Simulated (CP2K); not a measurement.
# NbW (Cmmm) in CP2K: reference runs, part 2 of 2

CP2K 2026.2. The steps go on from the part before.

## (9) Single point, PBE, 17.93 Å³/atom (volume scaled by 1.06)

Contents of nbw_eos.inp:

```
&GLOBAL
  PROJECT nbw_eos
  RUN_TYPE ENERGY_FORCE
  PRINT_LEVEL LOW
&END GLOBAL
&FORCE_EVAL
  METHOD QS
  STRESS_TENSOR ANALYTICAL
  &DFT
    BASIS_SET_FILE_NAME BASIS_MOLOPT_UZH
    POTENTIAL_FILE_NAME POTENTIAL_UZH
    WFN_RESTART_FILE_NAME previous-RESTART.kp
    &MGRID
      CUTOFF 450
      REL_CUTOFF 60
      NGRIDS 4
    &END MGRID
    &QS
      METHOD GPW
      EPS_DEFAULT 1.0E-10
    &END QS
    &KPOINTS
      SCHEME MONKHORST-PACK 10 10 6
      GAMMA_CENTERED T
      SYMMETRY T
      SYMMETRY_BACKEND SPGLIB
    &END KPOINTS
    &SCF
      SCF_GUESS RESTART
      EPS_SCF 1.0E-6
      MAX_SCF 100
      ADDED_MOS 16
      CHOLESKY OFF
      EPS_EIGVAL 1.0E-7
      &DIAGONALIZATION ON
        ALGORITHM STANDARD
      &END DIAGONALIZATION
      &MIXING ON
        METHOD BROYDEN_MIXING
        ALPHA 0.4
        BETA 1.5
        NBUFFER 8
      &END MIXING
      &SMEAR ON
        METHOD FERMI_DIRAC
        ELECTRONIC_TEMPERATURE [K] 580.226
      &END SMEAR
    &END SCF
    &XC
      &XC_FUNCTIONAL
        &GGA_X_PBE
        &END GGA_X_PBE
        &GGA_C_PBE
        &END GGA_C_PBE
      &END XC_FUNCTIONAL
    &END XC
    &PRINT
      &KPOINTS ON
      &END KPOINTS
      &MULLIKEN ON
      &END MULLIKEN
      &MO ON
        ENERGIES T
        OCCUPATION_NUMBERS T
        &EACH
          QS_SCF 0
        &END EACH
        ADD_LAST NUMERIC
      &END MO
    &END PRINT
  &END DFT
  &SUBSYS
    &CELL
      ABC 2.8449676271 2.8449676272 4.6886841231
      ALPHA_BETA_GAMMA 90.0000000000 90.0000000000 109.1448732468
      PERIODIC XYZ
    &END CELL
    &COORD
      SCALED
      W   0.5000000000 0.5000000000 0.5000000000
      Nb  0.0000000000 0.0000000000 0.0000000000
    &END COORD
    &KIND W
      BASIS_SET TZVP-MOLOPT-PBE-GTH-q14
      POTENTIAL GTH-PBE-q14
    &END KIND
    &KIND Nb
      BASIS_SET TZVP-MOLOPT-PBE-GTH-q13
      POTENTIAL GTH-PBE-q13
    &END KIND
    &PRINT
      &ATOMIC_COORDINATES ON
      &END ATOMIC_COORDINATES
      &CELL ON
      &END CELL
      &SYMMETRY ON
      &END SYMMETRY
    &END PRINT
  &END SUBSYS
  &PRINT
    &FORCES ON
    &END FORCES
    &STRESS_TENSOR ON
    &END STRESS_TENSOR
  &END PRINT
&END FORCE_EVAL
```

Potentials or basis: POTENTIAL_UZH W GTH-PBE-q14, Nb GTH-PBE-q13; TZVP-MOLOPT-PBE-GTH basis.

Run with:

```bash
$ OMP_NUM_THREADS=1 cp2k.psmp -i nbw_eos.inp -o nbw_eos.out
```

nbw_eos.out:

```text

 CP2K| version string:                                       CP2K version 2026.2
 CP2K| Input file name                                               nbw_eos.inp

 GLOBAL| Force Environment number                                              1
 GLOBAL| Basis set file name                                    BASIS_MOLOPT_UZH
 GLOBAL| Potential file name                                       POTENTIAL_UZH
 GLOBAL| MM Potential file name                                     MM_POTENTIAL
 GLOBAL| Coordinate file name                                      __STD_INPUT__
 GLOBAL| Method name                                                        CP2K
 GLOBAL| Project name                                                    nbw_eos
 GLOBAL| Run type                                                   ENERGY_FORCE
 GLOBAL| FFT library                                                       FFTW3
 GLOBAL| Diagonalization library                                       ScaLAPACK
 GLOBAL| Cholesky decomposition library                                ScaLAPACK
 GLOBAL| DGEMM library                                                      BLAS
 GLOBAL| Direct generalized diagonalization requested                          F
 GLOBAL| Matrix multiplication library                                 ScaLAPACK
 GLOBAL| Global print level                                                  LOW
 GLOBAL| Total number of message passing processes                             1
 GLOBAL| Number of threads for this process                                    1
 GLOBAL| CPU model name                          Intel(R) Xeon(R) Platinum 8488C

 CELL| Volume [angstrom^3]:                                            35.850567
 CELL| Vector a [angstrom]:       2.845     0.000     0.000   |a| =     2.844968
 CELL| Vector b [angstrom]:      -0.933     2.688     0.000   |b| =     2.844968
 CELL| Vector c [angstrom]:       0.000     0.000     4.689   |c| =     4.688684
 CELL| Angle (b,c), alpha [degree]:                                    90.000000
 CELL| Angle (a,c), beta  [degree]:                                    90.000000
 CELL| Angle (a,b), gamma [degree]:                                   109.144873
 CELL| Numerically orthorhombic:                                              NO
 CELL| Periodicity                                                           XYZ

 CELL_REF| Volume [angstrom^3]:                                        35.850567
 CELL_REF| Vector a [angstrom     2.845     0.000     0.000   |a| =     2.844968
 CELL_REF| Vector b [angstrom    -0.933     2.688     0.000   |b| =     2.844968
 CELL_REF| Vector c [angstrom     0.000     0.000     4.689   |c| =     4.688684
 CELL_REF| Angle (b,c), alpha [degree]:                                90.000000
 CELL_REF| Angle (a,c), beta  [degree]:                                90.000000
[... 147 lines left out ...]
  Total charge density on r-space grids:        0.0000000808
  Total charge density g-space grids:           0.0000000808

  Overlap energy of the core charge distribution:               0.00000000014807
  Self energy of the core charge distribution:               -205.53190548312844
  Core Hamiltonian energy:                                     45.44277069809234
  Hartree energy:                                              49.80459396448050
  Exchange-correlation energy:                                -14.49003303417877
  Electronic entropic energy:                                  -0.00053265909989
  Fermi energy:                                                 0.50762516376370

  Total energy:                                              -124.77510651386240
  Total energy (extrapolated to T->0):                       -124.77484018431245

 MO| EIGENVALUES AND OCCUPATION NUMBERS FOR K POINT 1
 MO|
 MO|  Index      Eigenvalue [a.u.]        Eigenvalue [eV]             Occupation
 MO|      1              -2.185681             -59.475415               2.000000
 MO|      2              -1.477584             -40.207095               2.000000
 MO|      3              -0.893813             -24.321900               2.000000
 MO|      4              -0.887658             -24.154414               2.000000
 MO|      5              -0.880893             -23.970320               2.000000
 MO|      6              -0.623277             -16.960223               2.000000
[... 490 lines left out ...]
 MO|     29               1.429048              38.886371               0.000000
 MO|     30               1.440285              39.192136               0.000000
 MO| Sum:                                                              27.935458
 MO| E(Fermi):            0.507625 a.u.         13.813183 eV

 [... the levels of further k-points ...]

 !-----------------------------------------------------------------------------!
                     Mulliken Population Analysis

 #  Atom  Element  Kind  Atomic population                           Net charge
       1     W        1         14.369937                             -0.369937
       2     Nb       2         12.630063                              0.369937
 # Total charge                             27.000000                 -0.000000

 !-----------------------------------------------------------------------------!

 ENERGY| Total FORCE_EVAL ( QS ) energy [hartree]           -124.775107488412900

 FORCES| Atomic forces [hartree/bohr]
 FORCES|   Atom     x               y               z               |f|
 FORCES|      1 -1.15562845E-13 -2.31161196E-13 -1.97857569E-14   2.59194417E-13
 FORCES|      2 -3.22246842E-14  8.69728166E-14 -1.20868146E-14   9.35349784E-14
 FORCES| Sum    -1.47787529E-13 -1.44188380E-13 -3.18725714E-14
 FORCES| Total atomic force                                       2.08919370E-13

 STRESS| Analytical stress tensor [bar]
 STRESS|                        x                   y                   z
 STRESS|      x       -1.16380815186E+05  -3.21150385504E+02  -4.03905549216E-10
 STRESS|      y       -3.21150385504E+02  -1.16603904898E+05  -1.65321882458E-08
 STRESS|      z       -4.03905549216E-10  -1.65321882458E-08  -1.11460167010E+05
 STRESS| 1/3 Trace                                            -1.14814962365E+05
 STRESS| Determinant                                          -1.51255396428E+15

 STRESS| Eigenvectors and eigenvalues of the analytical stress tensor [bar]
 STRESS|                        1                   2                   3
 STRESS| Eigenvalues  -1.16832330372E+05  -1.16152389713E+05  -1.11460167010E+05
 STRESS|      x           0.579611189253      0.814893164343      0.000000000000
 STRESS|      y           0.814893164343     -0.579611189253     -0.000000000003
 STRESS|      z           0.000000000003     -0.000000000002      1.000000000000
```

Results:

| Item | Value |
| --- | --- |
| Free energy | -3395.3033 eV |
| Pressure | -11.5 GPa |
| Band gap on the k mesh | none (metal or under the smearing width) |
| Mulliken charges | W -0.37; Nb +0.37 e |

Caveat: Mulliken charges move with the basis; the basis of atomic orbitals isn't converged, which shifts pressures, moduli and gaps.

## (10) Equation of state, PBE

Potentials or basis: POTENTIAL_UZH W GTH-PBE-q14, Nb GTH-PBE-q13; TZVP-MOLOPT-PBE-GTH basis.

This step only gathers the single runs of the series.

Results:

```yaml
Equilibrium_volume: 16.96 Å³/atom
Bulk_modulus_at_fixed_shape_and_positions: 232 GPa
Pressure_derivative_of_the_bulk_modulus: 4.2
```

Energy against volume, from the lowest point:
```
volume (Å³/atom)  energy (meV/atom)
          15.896              53.71
          16.234              24.00
          16.572               6.50
          16.911               0.00
          17.249               3.43
          17.587              15.82
          17.925              36.28
```

Caveat: the cell was scaled at fixed shape and fractional positions, which overstates the stiffness of a crystal with free parameters, most of all of layers and chains; the basis of atomic orbitals isn't converged, which shifts pressures, moduli and gaps.

## (11) Single point, PBE (atoms moved at random, drawn with an rms of 0.05 Å)

Contents of nbw_scf.inp:

```
&GLOBAL
  PROJECT nbw_scf
  RUN_TYPE ENERGY_FORCE
  PRINT_LEVEL LOW
&END GLOBAL
&FORCE_EVAL
  METHOD QS
  STRESS_TENSOR ANALYTICAL
  &DFT
    BASIS_SET_FILE_NAME BASIS_MOLOPT_UZH
    POTENTIAL_FILE_NAME POTENTIAL_UZH
    &MGRID
      CUTOFF 450
      REL_CUTOFF 60
      NGRIDS 5
    &END MGRID
    &QS
      METHOD GPW
      EPS_DEFAULT 1.0E-10
    &END QS
    &KPOINTS
      SCHEME MONKHORST-PACK 10 10 6
      GAMMA_CENTERED T
      SYMMETRY T
      SYMMETRY_BACKEND SPGLIB
    &END KPOINTS
    &SCF
      SCF_GUESS ATOMIC
      EPS_SCF 1.0E-6
      MAX_SCF 100
      ADDED_MOS 16
      CHOLESKY OFF
      EPS_EIGVAL 1.0E-7
      &DIAGONALIZATION ON
        ALGORITHM STANDARD
      &END DIAGONALIZATION
      &MIXING ON
        METHOD BROYDEN_MIXING
        ALPHA 0.4
        BETA 1.5
        NBUFFER 8
      &END MIXING
      &SMEAR ON
        METHOD FERMI_DIRAC
        ELECTRONIC_TEMPERATURE [K] 580.226
      &END SMEAR
    &END SCF
    &XC
      &XC_FUNCTIONAL PBE
      &END XC_FUNCTIONAL
    &END XC
    &PRINT
      &KPOINTS ON
      &END KPOINTS
      &MULLIKEN ON
      &END MULLIKEN
      &MO ON
        ENERGIES T
        OCCUPATION_NUMBERS T
        &EACH
          QS_SCF 0
        &END EACH
        ADD_LAST NUMERIC
      &END MO
      &LOWDIN ON
      &END LOWDIN
      &HIRSHFELD ON
        SHAPE_FUNCTION DENSITY
      &END HIRSHFELD
    &END PRINT
  &END DFT
  &SUBSYS
    &CELL
      A 2.7902430850 0.0000000000 0.0000000000
      B -0.9150821768 2.6359212969 0.0000000000
      C 0.0000000000 0.0000000000 4.5984946638
      PERIODIC XYZ
    &END CELL
    &COORD
      W   0.9094755831 1.3314196626 2.3158846856
      Nb  -0.0203743456 0.0382498539 0.0142921214
    &END COORD
    &KIND W
      BASIS_SET TZVP-MOLOPT-PBE-GTH-q14
      POTENTIAL GTH-PBE-q14
    &END KIND
    &KIND Nb
      BASIS_SET TZVP-MOLOPT-PBE-GTH-q13
      POTENTIAL GTH-PBE-q13
    &END KIND
    &PRINT
      &ATOMIC_COORDINATES ON
      &END ATOMIC_COORDINATES
      &CELL ON
      &END CELL
      &SYMMETRY ON
      &END SYMMETRY
    &END PRINT
  &END SUBSYS
  &PRINT
    &FORCES ON
    &END FORCES
    &STRESS_TENSOR ON
    &END STRESS_TENSOR
  &END PRINT
&END FORCE_EVAL
```

Potentials or basis: POTENTIAL_UZH W GTH-PBE-q14, Nb GTH-PBE-q13; TZVP-MOLOPT-PBE-GTH basis.

Run with:

```bash
$ OMP_NUM_THREADS=1 cp2k.psmp -i nbw_scf.inp -o nbw_scf.out
```

nbw_scf.out:

```text

 CP2K| version string:                                       CP2K version 2026.2
 CP2K| Input file name                                               nbw_scf.inp

 GLOBAL| Force Environment number                                              1
 GLOBAL| Basis set file name                                    BASIS_MOLOPT_UZH
 GLOBAL| Potential file name                                       POTENTIAL_UZH
 GLOBAL| MM Potential file name                                     MM_POTENTIAL
 GLOBAL| Coordinate file name                                      __STD_INPUT__
 GLOBAL| Method name                                                        CP2K
 GLOBAL| Project name                                                    nbw_scf
 GLOBAL| Run type                                                   ENERGY_FORCE
 GLOBAL| FFT library                                                       FFTW3
 GLOBAL| Diagonalization library                                       ScaLAPACK
 GLOBAL| Cholesky decomposition library                                ScaLAPACK
 GLOBAL| DGEMM library                                                      BLAS
 GLOBAL| Direct generalized diagonalization requested                          F
 GLOBAL| Matrix multiplication library                                 ScaLAPACK
 GLOBAL| Global print level                                                  LOW
 GLOBAL| Total number of message passing processes                             1
 GLOBAL| Number of threads for this process                                    1
 GLOBAL| CPU model name                          Intel(R) Xeon(R) Platinum 8488C

 CELL| Volume [angstrom^3]:                                            33.821290
 CELL| Vector a [angstrom]:       2.790     0.000     0.000   |a| =     2.790243
 CELL| Vector b [angstrom]:      -0.915     2.636     0.000   |b| =     2.790243
[... 689 lines left out ...]

 !-----------------------------------------------------------------------------!

 !-----------------------------------------------------------------------------!
                           Hirshfeld Charges

  #Atom  Element  Kind  Ref Charge     Population                    Net charge
      1       W      1      14.000         14.084                        -0.084
      2       Nb     2      13.000         12.916                         0.084

  Total Charge                                                            0.000
 !-----------------------------------------------------------------------------!

 LOWDIN POPULATION ANALYSIS

 #  Atom  Element  Kind  Atomic population                           Net charge
       1     W        1         13.921117                              0.078883
       2     Nb       2         13.078883                             -0.078883
 # Total charge                             27.000000                  0.000000

 ENERGY| Total FORCE_EVAL ( QS ) energy [hartree]           -124.777687738922282

 FORCES| Atomic forces [hartree/bohr]
 FORCES|   Atom     x               y               z               |f|
 FORCES|      1  1.27382232E-03  3.49234553E-03 -5.19238472E-04   3.75349293E-03
 FORCES|      2 -1.27036165E-03 -3.49390984E-03  5.16597610E-04   3.75341149E-03
 FORCES| Sum     3.46066802E-06 -1.56430913E-06 -2.64086210E-06
 FORCES| Total atomic force                                       4.62573657E-06

 STRESS| Analytical stress tensor [bar]
 STRESS|                        x                   y                   z
 STRESS|      x        5.75005225009E+03  -2.33830230464E+03  -4.54043528788E+00
 STRESS|      y       -2.33830230464E+03   3.91206509734E+03  -3.89825017442E+01
 STRESS|      z       -4.54043528788E+00  -3.89825017442E+01   1.04617491348E+04
 STRESS| 1/3 Trace                                             6.70795549409E+03
 STRESS| Determinant                                           1.78121730158E+11

 STRESS| Eigenvectors and eigenvalues of the analytical stress tensor [bar]
 STRESS|                        1                   2                   3
 STRESS| Eigenvalues   2.31849963642E+03   7.34336302914E+03   1.04620038167E+04
 STRESS|      x           0.563106580931      0.826380741964      0.002418227281
 STRESS|      y           0.826373248890     -0.563081533213     -0.006814724672
 STRESS|      z           0.004269898106     -0.005835774645      0.999973855510
```

What came out:

| Property | Result |
| --- | --- |
| Free energy | -3395.3736 eV |
| Pressure | 0.7 GPa |
| Largest force | 0.193 eV/Å |
| Band gap on the k mesh | none (metal or under the smearing width) |
| Mulliken charges | W -0.27; Nb +0.27 e |
| Hirshfeld charges | W -0.08; Nb +0.08 e |

Forces in eV/Å, atoms in the order of the input:
```
W    0.066  0.180 -0.027
Nb  -0.065 -0.180  0.027
```

Caveat: Mulliken charges move with the basis; the basis of atomic orbitals isn't converged, which shifts pressures, moduli and gaps.

## (12) Summary

| task | cell | NGRIDS | gap on the mesh (eV) | pressure (GPa) |
| --- | --- | --- | --- | --- |
| single point | as given | 5 | none | 0.6 |
| equation of state | as given | 4 | - | - |
| single point | atoms moved at random, drawn with an rms of 0.05 Å | 5 | none | 0.7 |

Alike in all rows: level PBE; potentials or basis POTENTIAL_UZH W GTH-PBE-q14, Nb GTH-PBE-q13; TZVP-MOLOPT-PBE-GTH basis; no spin polarisation; k mesh 10 × 10 × 6; smearing fermi-dirac 0.05 eV.

Caveats: the basis of atomic orbitals isn't converged, which shifts pressures, moduli and gaps; the cell was scaled at fixed shape and fractional positions, which overstates the stiffness of a crystal with free parameters, most of all of layers and chains (some runs).

Total energies depend on the potentials used, so only differences within one code and one set of settings carry meaning.
